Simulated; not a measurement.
CdS: the effect of functional

The system is CdS.

```
CELL_PARAMETERS angstrom
0.00000 2.69704 2.69704
2.69704 0.00000 2.69704
2.69704 2.69704 0.00000
ATOMIC_POSITIONS crystal
Cd 0.00000 0.00000 0.00000
S 0.50000 0.50000 0.50000
```

Measurements of this composition are mostly on another form, of space group No. 186.

The cell isn't the ideal one: volume scaled by 0.94.

Alike in all runs:

| Property | Result |
| --- | --- |
| Program | unnamed code |
| Task | single point |
| Potentials or basis | all-electron LAPW, scalar-relativistic |
| Cutoff | 214 eV (chosen from the basis error) |
| Basis error allowed | 0.001 eV/atom |
| k mesh | 8 × 8 × 8 |
| Occupations | fermi-dirac, width 0.05 eV |
| Spin | no spin polarisation |

```csv
functional,gap on the mesh (eV),pressure (GPa)
LDA,none,-2.6
PBEsol,?,?
r2SCAN,0.76,2.9
```

**Question.** What does the run with functional PBEsol give?

**Answer.** gap on the mesh 0.13 eV; pressure 0.2 GPa.

A k mesh can miss the band edges.

A gap of «none» marks a metal or a gap under the smearing width.

Runs at the PBE level aren't shown here.

Wall time of the runs with 2 atoms in the input: LDA single point, 3 s; PBEsol single point, 3.2 s; r2SCAN single point, 4.7 s. They ran on one thread of Intel Xeon 6975P-C (Granite Rapids). Each time covers all that its run computed. The hosts were shared, and the program was a development build.
